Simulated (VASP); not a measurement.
Write the native input for VASP 6.6.1 that does the following.

| Property | Result |
| --- | --- |
| Task | single point |
| Functional | LDA |
| Potentials or basis | VASP PAW LDA potentials, release 64 (Rb_sv, Cl) |
| Cutoff | 520 eV |
| k mesh | 6 × 6 × 6 |
| Occupations | fermi-dirac, width 0.02 eV |
| Spin | no spin polarisation |
| Dipole correction | no |
| Further INCAR settings | ALGO = Normal; EDIFF = 1e-07; NBANDS = 15 |

The structure of RbCl lies in POSCAR:

```
RbCl
1.0
    0.0000000000      3.2740000000      3.2740000000
    3.2740000000      0.0000000000      3.2740000000
    3.2740000000      3.2740000000      0.0000000000
Rb Cl
1 1
Direct
    0.0000024619     -0.0035955068      0.0127399949
    0.4995639381      0.4967717268      0.5140195451
```

The cell isn't the ideal one: atoms shaken by about 0.1 Å, then relaxed in the fixed cell, LAPW in place of PAW files.

One way to write it, as run:

INCAR

```
ALGO = Normal
EDIFF = 1E-7
ENCUT = 520
GGA = CA
ISIF = 2
ISMEAR = -1
LASPH = T
LCHARG = F
LREAL = F
LWAVE = F
NBANDS = 15
NELM = 100
PREC = Accurate
SIGMA = 0.02
```

KPOINTS

```
k-points
0
Gamma
  6 6 6
```

Potentials or basis: VASP PAW LDA potentials, release 64 (Rb_sv, Cl).

Run with:

```bash
$ cat potpaw_LDA.64/Rb_sv/POTCAR potpaw_LDA.64/Cl/POTCAR > POTCAR
$ mpirun -np 1 vasp_std > vasp.out
```

Results of the run:

* Pressure: -1.4 GPa
* Largest force: 0.007 eV/Å
* Band gap on the k mesh: 4.60 eV, direct

Run time: 49 s on 1 thread of Intel(R) Xeon(R) Platinum 8488C (Sapphire Rapids), on a shared host, peak memory 0.24 GiB.
